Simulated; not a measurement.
Write a Python script for the DFT code, driven from Python that makes a test of the smearing width of Ca3GeO, space group Pm-3m. Use (first run): PBEsol, PAW, the default cutoff (420 eV here), 5×5×5 k-points, Gaussian smearing of 0.5 eV. The script varies width (eV): 0.5, 0.3, 0.2, 0.1.

```yaml
crystal:
  lattice:
    - [4.72800, 0.00000, 0.00000]
    - [0.00000, 4.72800, 0.00000]
    - [0.00000, 0.00000, 4.72800]
  atoms:
    - { symbol: Ca, position: [0.50000, 0.50000, 0.00000] }
    - { symbol: Ca, position: [0.00000, 0.50000, 0.50000] }
    - { symbol: Ca, position: [0.50000, 0.00000, 0.50000] }
    - { symbol: Ge, position: [0.00000, 0.00000, 0.00000] }
    - { symbol: O, position: [0.50000, 0.50000, 0.50000] }
```

`smear.py`:
```python
"""How the energy of Ca3GeO depends on the smearing."""

import dft as az
import pandas as pd

config = {
    "xc": "PBEsol",
    "mesh": (5, 5, 5),
}


def main() -> None:
    xtal = (
        az.Lattice.of((4.728, 0.0, 0.0), (0.0, 4.728, 0.0), (0.0, 0.0, 4.728))
        .atom("Ca", (0.5, 0.5, 0.0))
        .atom("Ca", (0.0, 0.5, 0.5))
        .atom("Ca", (0.5, 0.0, 0.5))
        .atom("Ge", (0.0, 0.0, 0.0))
        .atom("O", (0.5, 0.5, 0.5))
    )

    setup = (
        xtal.calculation()
        .functional(config["xc"])
        .pseudopotentials("paw")
        .kpoints(*config["mesh"])
        .stress()
    )

    rows = []
    for value in [0.5, 0.3, 0.2, 0.1]:
        summary = setup.occupations("gaussian", width=value).run().report
        rows.append((value, summary["free_energy_ev"] / len(summary["lattice"]["sites"]), summary["n_iterations"], sum(summary["stress_gpa"][i][i] for i in range(3)) / 3, summary["n_kpoints"]))

    table = pd.DataFrame(rows, columns=["width (eV)", "F/atom (eV)", "iterations", "P (GPa)", "k-points"])
    print(table.round(5).to_string(index=False))

    # the last row is the reference
    for row in rows[:-1]:
        shift = 1000 * (row[1] - rows[-1][1])
        print(f"{row[0]}: {shift:+.2f} meV/atom" + ("  (within 5 meV)" if abs(shift) < 5 else ""))


if __name__ == "__main__":
    main()
```

```console
$ python smear.py
DeckWarning: basis.ecutwfc = 420 eV, auto-derived from the records' recommended cutoffs: set by Ca (normal level)
 width (eV)  F/atom (eV)  iterations  P (GPa)  k-points
        0.5  -2040.22291           8 -2.18040        10
        0.3  -2040.22031           8 -2.19111        10
        0.2  -2040.21965           8 -2.18922        10
        0.1  -2040.21918           6 -2.19137        10
0.5: -3.73 meV/atom  (within 5 meV)
0.3: -1.13 meV/atom  (within 5 meV)
0.2: -0.47 meV/atom  (within 5 meV)
```
(Warnings from the package without file and line.)

Going from 0.1 to 0.5 eV changes F by -3.7 meV an atom. The pressure moves from -2.19 to -2.18 GPa.

Reading the output:
- The narrowest width needs the finest mesh, so the last row is no converged reference.
- Pressure is positive in compression.
- The structure is a deposited one; some such entries were measured under pressure or heat, so a shift against it needn't be the functional's error alone.
- Run time: 8.1 s on 1 thread of Arm Neoverse V2 (shared host), peak memory 0.44 GiB.
